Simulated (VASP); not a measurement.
Set up this calculation in VASP 6.6.1, as the native input.

```
Task                   : single point
Functional             : PBE
Potentials or basis    : VASP PAW PBE potentials, release 64 (Ti_sv_GW, S_GW)
Cutoff                 : 500 eV
k mesh                 : 5 × 5 × 4
Occupations            : gaussian, width 0.02 eV
Spin                   : no spin polarisation
Further INCAR settings : ALGO = Normal; EDIFF = 1e-07; NBANDS = 16
```

The structure of TiS lies in POSCAR:

```
TiS
1.0
    3.2671707815      0.0000000000      0.0000000000
   -1.6335853908      2.8294528953      0.0000000000
    0.0000000000      0.0000000000      3.2170621100
Ti S
1 1
Direct
    0.6666666667      0.3333333333      0.0000000000
    0.0000000000      0.0000000000      0.5000000000
```

The cell comes from a database or a generator and needn't be the stable form of this composition.

The input as run:

INCAR

```
SYSTEM = TiS
PREC = Accurate
ENCUT = 500
EDIFF = 1E-7
ISMEAR = 0
SIGMA = 0.02
LREAL = .False.
LASPH = .True.
NELM = 80
ALGO = Normal
ISIF = 2
LWAVE = .False.
LCHARG = .True.
GGA = PE
LELF = .True.
LVHAR = .True.
NBANDS = 16
```

KPOINTS

```
Automatic mesh
0
Gamma
  5 5 4
  0 0 0
```

Potentials or basis: VASP PAW PBE potentials, release 64 (Ti_sv_GW, S_GW).

Run with:

```bash
$ cat potpaw_PBE.64/Ti_sv_GW/POTCAR potpaw_PBE.64/S_GW/POTCAR > POTCAR
$ mpirun -np 1 vasp_std > vasp.out
```

Results of the run:

```
Pressure               : -0.1 GPa
Band gap on the k mesh : none (metal or under the smearing width)
```

Caveat: the k mesh is coarse (spacing up to 0.49 Å⁻¹), so the values aren't converged.

Run time: 5.9 s on 1 thread of Intel(R) Xeon(R) 6975P-C (Granite Rapids), on a shared host, peak memory 0.15 GiB.
